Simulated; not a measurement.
A plane-wave DFT run (scalar-relativistic PAW potentials unless the input names others): input and command.

```yaml
crystal:
  lattice:
    - [4.2771227895, 0.0, 0.005552705]
    - [0.0, 4.2771263939, 0.0]
    - [-2.1361009212, 0.0, 1.8197489638]
  atoms:
    - { symbol: Au, position: [0.0, 0.0, 0.0] }
    - { symbol: Au, position: [0.5, 0.5, 0.0] }
basis:
  ecutwfc: 420
kpoints:
  mp_grid: { grid: [8, 8, 18] }
hamiltonian:
  xc: lda
scf:
  OCCUPATIONS: { method: gaussian, width: 0.1 }
  max_iter: 100
output:
  forces: true
  eigenvalues: true
  stress: true
```

```bash
dft run input.yaml --threads 4 --pin off --max-ram 8192MiB --backend cpu --events-out ev --progress --plain --runs-dir out
```

Question: Will this input run?

Answer: The program refuses it, because of a misspelt key (the key scf.occupations typed as OCCUPATIONS). With the key spelt rightly it is accepted.

Abridged log:
```
Error: YAML parse error: error: line 16 column 3: unknown field `OCCUPATIONS`, expected one of max_iter, algorithm, n_extra_bands, self_checks, convergence, lower_state_search, omitted_lower_state_checks, lower_solution_reach, mixing, occupations, eigensolver, initial_density, exx
  --> <input>:16:3
   |
14 |   xc: lda
15 | scf:
16 |   OCCUPATIONS: { method: gaussian, width: 0.1 }
   |   ^ unknown field `OCCUPATIONS`, expected one of max_iter, algorithm, n_extra_bands, self_checks, convergence, lower_state_search, omitted_lower_state_checks, lower_solution_reach, mixing, occupations, eigensolver, initial_density, exx
17 |   max_iter: 100
18 | output:
   |
```

Cost: 1 run of about 0.066 core-minutes, on Intel Xeon Platinum 8259CL (Skylake/Cascade Lake) (shared hosts).